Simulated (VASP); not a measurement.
Input of a VASP 6.6.1 run:

Contents of POSCAR:

```
Al2O3
1.0
    2.8843250000      0.0000000000      0.0000000000
   -1.4421620000      2.4978990000      0.0000000000
    0.0000000000      0.0000000000      9.3367540000
Al O
2 3
Direct
    0.0000000000      0.0000000000      0.1499920000
    0.0000000000      0.0000000000      0.8500080000
    0.3333333333      0.6666666667      0.2223170000
    0.6666666667      0.3333333333     -0.0053551802
    0.3333333333      0.6666666667      0.7776830000
```

The input INCAR.step1:

```
PREC     = Accurate       # precision mode
ENCUT    = 520            # plane-wave cutoff, eV
ISMEAR   = -1             # smearing method
SIGMA    = 0.3            # smearing width, eV
LREAL    = F              # projectors in reciprocal space
LASPH    = T              # aspherical terms in the spheres
NELM     = 100            # most SCF steps
NBANDS   = 20             # bands
ISYM     = 0            
GGA      = PE             # functional
ALGO     = Normal         # electronic algorithm
EDIFF    = 1E-4           # SCF threshold, eV
LWAVE    = T              # write WAVECAR
LCHARG   = F              # write CHGCAR
```

The input INCAR.step2:

```
PREC     = Accurate       # precision mode
ENCUT    = 520            # plane-wave cutoff, eV
EDIFF    = 1E-6           # SCF threshold, eV
ISMEAR   = -1             # smearing method
SIGMA    = 0.3            # smearing width, eV
LREAL    = F              # projectors in reciprocal space
LASPH    = T              # aspherical terms in the spheres
NELM     = 100            # most SCF steps
ALGO     = Normal         # electronic algorithm
ISIF     = 2              # what is computed and relaxed
LWAVE    = F              # write WAVECAR
LCHARG   = F              # write CHGCAR
METAGGA  = R2SCAN         # meta-GGA
LMIXTAU  = T            
NBANDS   = 20             # bands
ISYM     = 0            
ISTART   = 1
```

Contents of KPOINTS:

```
Automatic mesh
0
Gamma
  7 7 2
  0.5 0.5 0.5
```

Potentials or basis: VASP PAW PBE potentials, release 64 (Al, O).

The run is started by

```console
$ cat potpaw_PBE.64/Al/POTCAR potpaw_PBE.64/O/POTCAR > POTCAR
$ cp INCAR.step1 INCAR
$ mpirun -np 1 vasp_std > vasp.out
$ cp INCAR.step2 INCAR
$ mpirun -np 1 vasp_std > vasp.out
```

Problem. Predict the largest force.

Solution. 0.882 eV/Å.

Problem. Predict the pressure.

Solution. -4.6 GPa.

Problem. Estimate the band gap on the k mesh.

Solution. 5.88 eV, indirect (least direct gap 6.04 eV).

Forces on the atoms (eV/Å):
```
Al   0.000  0.000 -0.124
Al   0.000  0.000 -0.457
O    0.000  0.000 -0.578
O    0.000  0.000  0.882
O    0.000  0.000  0.277
```

Caveat: the PAW data sets were made with another functional, which shifts forces and pressure a little. r2SCAN opens gaps a little over a GGA but as a rule still falls short of measured ones.

Timing: the r2SCAN single point behind this (5 atoms in its input) took 8.4 min of wall time on one MPI rank of Intel Xeon Platinum 8488C (Sapphire Rapids). The host was shared with other jobs.
